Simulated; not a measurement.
## K2S: the effect of functional

K2S:

```
K S
1.0
     0.00000    3.75572    3.75572
     3.75572    0.00000    3.75572
     3.75572    3.75572    0.00000
K S
2 1
Direct
  0.25000 0.25000 0.25000
  0.75000 0.75000 0.75000
  0.00000 0.00000 0.00000
```

The cell is a database's computed one.

The cell isn't the ideal one: volume scaled by 1.04.

Alike in all runs:

| Item | Value |
| --- | --- |
| Program | unnamed code |
| Task | single point |
| Potentials or basis | built-in PAW |
| k mesh | 6 × 6 × 6 |
| Occupations | fermi-dirac, width 0.05 eV |
| Spin | no spin polarisation |

| functional | cutoff | gap on the mesh (eV) | pressure (GPa) |
| --- | --- | --- | --- |
| LDA | 420 eV (not typed: the program's choice for these potentials) | ? | ? |
| PBEsol | 420 eV (not typed: the program's choice for these potentials) | 2.18 | -1.2 |
| r2SCAN | 500 eV (not typed: the program's choice for these potentials) | 2.65 | -0.8 |

Task: What does the run with functional LDA give?

Result: gap on the mesh 2.01 eV; pressure -2.3 GPa.

Caveats: the PAW data sets come from PBE, with cores solved anew for the run's functional, which leaves a small shift of forces and pressure.

A k mesh can miss the band edges.

Wall times with 3 atoms in the input: LDA single point, 0.81 s; PBEsol single point, 0.83 s; r2SCAN single point, 2.1 s. They ran on 2 threads of Arm Neoverse V2. Launch command: `dft run input.yaml --threads 2 --pin off --max-ram 5632MiB --backend cpu --events-out ev --progress --plain --runs-dir out`. This isn't a like-for-like benchmark. The hosts were shared, and the program was a development build.
